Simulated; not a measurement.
# BiTeBr under changes of volume

One of the cells (36.500 Å³/atom); the others are scaled copies at fixed shape and fractional positions:

```xyz
3
Lattice="4.3096 0.0000 0.0000 -2.1548 3.7322 0.0000 0.0000 0.0000 6.8078" Properties=species:S:1:pos:R:3 pbc="T T T"
Bi    0.0000    0.0000    0.0419
Te    0.0000    2.4882    1.7764
Br    2.1548    1.2441    4.9896
```

The cell is a database's computed one.

```yaml
Program: an electronic-structure code
Functional: r2SCAN
Potentials_or_basis: all-electron LAPW, scalar-relativistic
Cutoff: 194 eV (chosen from the basis error)
Basis_error_allowed: 0.002 eV/atom
k_mesh: 7 × 7 × 4
Occupations: fermi-dirac, width 0.05 eV
Spin: no spin polarisation
```

```csv
volume (Å³/atom),energy over the lowest point (meV/atom),pressure (GPa),gap on the mesh (eV),largest force (eV/Å)
34.310,?,?,?,?
35.040,9.49,2.0,1.58,0.335
35.770,2.57,1.0,1.58,0.143
36.500,0.00,0.1,1.57,0.046
37.230,1.30,-0.7,1.57,0.201
37.960,6.05,-1.4,1.56,0.355
38.690,13.91,-2.0,1.56,0.498
```

Task: What does the run at 34.310 Å³/atom give?

Result: Energy over the lowest point 21.24 meV/atom; pressure 3.2 GPa; gap on the mesh 1.58 eV; largest force 0.543 eV/Å.

Worked out: A Birch-Murnaghan fit of order 3 (a polynomial in V^(-2/3)) to the other rows has its minimum at 36.61 Å³/atom with B0 = V·E''(V) = 42 GPa and B' = 4.7 at fixed shape and positions, which overstates the stiffness. It gives 21.26 meV/atom at 34.310 Å³/atom, against the run's 21.24, and -dE/dV = 3.2 GPa, against 3.2. A straight line through the other rows of the gap, of slope -0.231 eV per unit of ln V (its deformation potential), extrapolates to 1.59 eV, against the run's 1.58.

Energies are extrapolated to zero smearing.

Caveats: spin-orbit coupling is left out, which as a rule narrows the gap of such compounds by several tenths of an eV; an odd mesh through Γ misses points on the zone boundary, where band edges often lie.

Timing: 7 timed runs behind this (r2SCAN single point; inputs of 3 atoms) took 26 to 27 s of wall time each (median 26 s), on 2 threads of Arm Neoverse V2. Launch command: `dft run input.yaml --threads 2 --pin off --max-ram 6144MiB --backend cpu --events-out ev --progress --plain --runs-dir out`. The hosts were shared with other jobs. The program was a development build.
